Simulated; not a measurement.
**ThSb: equation of state**

One table from this session's results is given with a row withheld; the runs are named, their logs left out.

Program: an electronic-structure code. Level of theory: DFT PBE, scalar-relativistic. These are calculated values, not measurements.

**The starting structure**

It takes space group Fm-3m (No. 225, cubic). The conventional cell has a = 6.318 Å, b = 6.318 Å, c = 6.318 Å, α = 90.00°, β = 90.00°, γ = 90.00°. Th (site symmetry m-3m) is surrounded by 6 Sb at 3.16 Å. Around Sb (site symmetry m-3m) lie 6 Th at 3.16 Å.

As a file:

```
CELL_PARAMETERS angstrom
0.00000 3.15900 3.15900
3.15900 0.00000 3.15900
3.15900 3.15900 0.00000
ATOMIC_POSITIONS crystal
Th 0.00000 0.00000 0.00000
Sb 0.50000 0.50000 0.50000
```

Structure: COD 9008745, as refined from experiment and not relaxed.

Atoms are numbered in the order of the input: Th1, Sb2.

Set-up of the first run:

File input.yaml:

```yaml
crystal:
  lattice:
    - [0.0, 3.1163055771, 3.1163055771]
    - [3.1163055771, 0.0, 3.1163055771]
    - [3.1163055771, 3.1163055771, 0.0]
  atoms:
    - { symbol: Th, position: [0.0, 0.0, 0.0] }
    - { symbol: Sb, position: [0.5, 0.5, 0.5] }
kpoints:
  mp_grid: { grid: [10, 10, 10] }
scf:
  occupations: { method: fermi_dirac, width: 0.05 }
hamiltonian:
  xc: pbe
  pseudopotentials: { kind: all_electron, lapw: { basis_error: 0.0005 } }
output:
  forces: true
  stress: true
  eigenvalues: true
```

On the command line:

```sh
$ dft run input.yaml --threads 1 --pin off --max-ram 2048MiB --backend cpu --events-out ev --progress --plain --runs-dir out
```

Steps of the session up to this table: Volume × 0.96, LAPW; Volume × 0.96, PAW; Volume × 0.96, crystal datasets; Volume × 0.98, LAPW; Volume × 0.98, PAW; Volume × 1.02, LAPW; Volume × 1.02, PAW; Volume × 1.04, LAPW; Volume × 1.04, PAW; Volume × 1.04, crystal datasets.

One table of the session follows, with a row left open; its other results are not shown here.

It belongs to the step «Fits». 

| method | volume (Å³/atom) | pressure (GPa) |
| --- | --- | --- |
| LAPW | 30.264 | 6.05 |
| LAPW | 30.894 | 3.98 |
| LAPW | 31.525 | 2.12 |
| LAPW | 32.155 | 0.44 |
| LAPW | 32.786 | -1.07 |
| PAW | 30.264 | 6.01 |
| PAW | 30.894 | 3.94 |
| PAW | 31.525 | 2.08 |
| PAW | 32.155 | 0.40 |
| PAW | 32.786 | ? |
| crystal datasets | 30.264 | 6.05 |
| crystal datasets | 31.525 | 2.12 |
| crystal datasets | 32.786 | -1.07 |

Estimate the missing values for PAW, 32.786.

**Answer.** pressure (GPa): -1.11. In the column «pressure (GPa)» it is the lowest.

Limits of these values: Warnings in the runs' records: gradients without spin orbit, crystal datasets made.

Run times: 13 timed runs behind this (inputs of 2 atoms) took 4.1 to 22 s of wall time each (median 9.6 s), on one thread of Intel Xeon Platinum 8559C (Emerald Rapids). The hosts were shared, so the times are rough. The program was a development build.
